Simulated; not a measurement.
**Debugging a calculation of Ga2AsP**

The input below was meant for crystalline Ga2AsP, with PBEsol, plane waves and PAW.

```yaml
crystal:
  lattice:
    - [3.7135201228, 2.1440018425, 12.1268779114]
    - [-3.7135201228, 2.1440018425, 12.1268779114]
    - [0.0, -4.2880036851, 12.1268779113]
  atoms:
    - { symbol: Ga, position: [0.9975557, 0.9975557, 0.9975557] }
    - { symbol: Ga, position: [0.50249104, 0.50249104, 0.50249104] }
    - { symbol: P, position: [0.62501978, 0.62501978, 0.62501978] }
    - { symbol: As, position: [0.12493347, 0.12493347, 0.12493347] }
basis:
  ecutwfc: 420
kpoints:
  mp_grid: { grid: [3, 3, 3] }
hamiltonian:
  xc: pbesol
scf:
  occupations: { method: gaussian, width: 0.1 }
  max_iter: 75
output:
  forces: true
  stress: true
  eigenvalues: true
```

Command:

```bash
dft run input.yaml --threads 1 --pin off --max-ram 2560MiB --backend cpu --events-out ev --progress --plain --runs-dir out
```

The program printed (HF is the Harris–Foulkes energy, dr2 the density residual in eV):

```text
Crystal: 4 atoms, lattice volume = 579.310 Å³
Basis set: ecut = 420 eV, 11381 PW (Γ), FFT grids on a1−a3, a2−a3, a3, exchange–correlation on 100×100×180 points (8 copies of the dense FFT grid, shifted against one another)
Bands: 28, of which v1, the nominal top of the filled ones, is band 23 counted from 1 (22 counted from 0)
Symmetry: 6 space group operations
Space group: R3m (ITA 160), of the structure as read, at distance tolerance 8.3e-5 Å
k-points: 6 of 27 (time reversal used)
PAW frozen core: Ga, regenerated for the run's functional, and the local potential with it (the file was generated under x = pbe(κ = 0.804, μ = 0.2195), c = pbe(β = 0.0667))
PAW frozen core: P, regenerated for the run's functional, and the local potential with it (the file was generated under x = pbe(κ = 0.804, μ = 0.2195), c = pbe(β = 0.0667))
PAW frozen core: As, regenerated for the run's functional, and the local potential with it (the file was generated under x = pbe(κ = 0.804, μ = 0.2195), c = pbe(β = 0.0667))
Initial density: superposition of atomic densities, corrected by the library's trained network
SCF iter   1: HF=-13026.946947 eV  Δρ=1.69e-2  dr2=1.48e1
SCF iter   2: HF=-13026.603551 eV  Δρ=6.26e-3  dr2=1.37e0
SCF iter   3: HF=-13026.635231 eV  Δρ=5.12e-3  dr2=3.97e-1
SCF iter   4: HF=-13026.610787 eV  Δρ=4.26e-3  dr2=2.11e-1
   ...
SCF iter  12: HF=-13026.593828 eV  Δρ=1.49e-5  dr2=6.07e-6
SCF iter  13: HF=-13026.593828 eV  Δρ=6.82e-6  dr2=5.08e-7
SCF iter  14: F=-13026.593828 eV  HF=-13026.593828 eV  Δρ=2.20e-6  dr2=4.76e-8
SCF 1 converged in 14 iterations: F = -13026.593828 eV  dr2 = 4.76e-8
SCF converged after 14 iterations
Free energy (F): -13026.593828 eV
E sigma→0 (E₀):  -13026.501568 eV
Entropy (-TS):   -0.184520 eV (-46.130 meV/atom)
Fermi energy:    -2.507879 eV
--- Forces (eV/Å), atoms counted from 1 ---
  atom   1  Ga     0.00000000     0.00000000    -0.01818134
  atom   2  Ga     0.00000000    -0.00000000     0.03005833
  atom   3  P      0.00000000     0.00000000    -0.05401730
  atom   4  As     0.00000000    -0.00000000     0.04214326
--- Stress (GPa, compression-positive) ---
       -1.141613       0.000000       0.000000
        0.000000      -1.141613       0.000000
        0.000000       0.000000      -1.158947
  P = ⅓ Tr σ = -1.1474 GPa (-11.474 kbar)
```

Question: The run converged, but its numbers aren't those of the intended crystal and state. Why?

Answer: The fault is lattice vectors in bohr read as angstrom. Every length is 1.89 times too long, so the atoms are nearly free. The cure is the vectors in angstrom.

Mended input, as a difference (which also takes the mesh and smearing and iteration limit of the reference run):

```diff
 crystal:
   lattice:
-    - [3.7135201228, 2.1440018425, 12.1268779114]
-    - [-3.7135201228, 2.1440018425, 12.1268779114]
-    - [0.0, -4.2880036851, 12.1268779113]
+    - [1.965109438, 1.134556463, 6.4172648725]
+    - [-1.965109438, 1.134556463, 6.4172648725]
+    - [0.0, -2.2691129261, 6.4172648725]
 kpoints:
-  mp_grid: { grid: [3, 3, 3] }
+  mp_grid: { grid: [12, 12, 12] }
 scf:
-  occupations: { method: gaussian, width: 0.1 }
-  max_iter: 75
+  occupations: { method: gaussian, width: 0.02 }
```

The mended run converges, with a pressure of -0.40 GPa, a largest force of 0.025 eV/Å, a gap on the mesh of 0.93 eV. The faulty run's energy lay 3.59 eV per atom higher.

The mended run took 46 s on 1 thread of Intel(R) Xeon(R) Platinum 8488C (Sapphire Rapids), with other jobs on the host, peak memory 0.63 GiB.